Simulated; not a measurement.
# Rb2MgH4: ⁸⁵Rb NMR of the central transition

Cell: a computed structure from the Materials Project (it need not be an observed phase), atoms as given.

Space group Pnma (No. 62); a = 8.7703, b = 8.2496, c = 10.6360 Å.

```
site  Wyckoff  site symmetry       x       y       z
 Rb1       4c            .m.  0.9894  0.7500  0.7608
 Rb2       4c            .m.  0.2437  0.2500  0.8332
  Mg       4c            .m.  0.2409  0.2500  0.4860
 H13       4c            .m.  0.0499  0.2500  0.5579
 H14       4c            .m.  0.0936  0.7500  0.0920
 H15       8d              1  0.2435  0.5838  0.8648
```

One atom of each set is listed.

Computed with an electronic-structure code: DFT, r2SCAN, plane waves and PAW, scalar-relativistic, 500 eV cutoff, Γ-centred 3×4×3 k-points, Fermi–Dirac smearing 0.02 eV.

⁸⁵Rb has I = 5/2 and Q = 276.0 mb (Pyykkö 2018); at 28.2 T its Larmor frequency is ν₀ = 116.3 MHz. Only the quadrupole interaction is simulated: positions count from each site's isotropic chemical shift, and shift anisotropy, dipolar and J coupling are left out.

Simulated pattern of one Rb site (static powder, Gaussian broadening 50 kHz):

```json
{"offset (kHz)": "-1018.2", "height": "0"}
{"offset (kHz)": "-977.9", "height": "0"}
{"offset (kHz)": "-937.6", "height": "9"}
{"offset (kHz)": "-897.2", "height": "24"}
{"offset (kHz)": "-856.9", "height": "28"}
{"offset (kHz)": "-816.5", "height": "29"}
{"offset (kHz)": "-776.2", "height": "30"}
{"offset (kHz)": "-735.9", "height": "30"}
{"offset (kHz)": "-695.5", "height": "31"}
{"offset (kHz)": "-655.2", "height": "32"}
{"offset (kHz)": "-614.8", "height": "34"}
{"offset (kHz)": "-574.5", "height": "35"}
{"offset (kHz)": "-534.1", "height": "36"}
{"offset (kHz)": "-493.8", "height": "38"}
{"offset (kHz)": "-453.5", "height": "39"}
{"offset (kHz)": "-413.1", "height": "41"}
{"offset (kHz)": "-372.8", "height": "43"}
{"offset (kHz)": "-332.4", "height": "46"}
{"offset (kHz)": "-292.1", "height": "48"}
{"offset (kHz)": "-251.8", "height": "52"}
{"offset (kHz)": "-211.4", "height": "56"}
{"offset (kHz)": "-171.1", "height": "62"}
{"offset (kHz)": "-130.7", "height": "70"}
{"offset (kHz)": "-90.4", "height": "85"}
{"offset (kHz)": "-50.1", "height": "98"}
{"offset (kHz)": "-9.7", "height": "93"}
{"offset (kHz)": "30.6", "height": "100"}
{"offset (kHz)": "71.0", "height": "97"}
{"offset (kHz)": "111.3", "height": "67"}
{"offset (kHz)": "151.6", "height": "43"}
{"offset (kHz)": "192.0", "height": "33"}
{"offset (kHz)": "232.3", "height": "31"}
{"offset (kHz)": "272.7", "height": "29"}
{"offset (kHz)": "313.0", "height": "27"}
{"offset (kHz)": "353.3", "height": "26"}
{"offset (kHz)": "393.7", "height": "25"}
{"offset (kHz)": "434.0", "height": "21"}
{"offset (kHz)": "474.4", "height": "8"}
{"offset (kHz)": "514.7", "height": "0"}
{"offset (kHz)": "555.1", "height": "0"}
```

**Question.** Which |C_Q| and η does the pattern imply?

**Answer.** The pattern spans 1391 kHz before broadening and its centre of gravity is at -186 kHz, which fixes P_Q; the places of the horns and steps fix η. That gives P_Q = 60.1 MHz, |C_Q| = 53.5 MHz and η = 0.88, the values that the calculation gives site Rb1 (4 H at 2.84–2.88 Å). The other sites have |C_Q| = 27.6 MHz. The sign of C_Q can't be read from the pattern.

Without spin–orbit coupling (the program notes it for Rb) the gradients can shift by some per cent, and by up to a factor of two, as the program warns.

The run behind this (28 atoms in its input) took 2.8 min of wall time on one thread of Arm Neoverse V1. Command: `dft run input.yaml --threads 1 --pin off --max-ram 2560MiB --backend cpu --events-out ev --progress --plain --runs-dir out`. The host was shared, so the time is rough. The program was a development build.
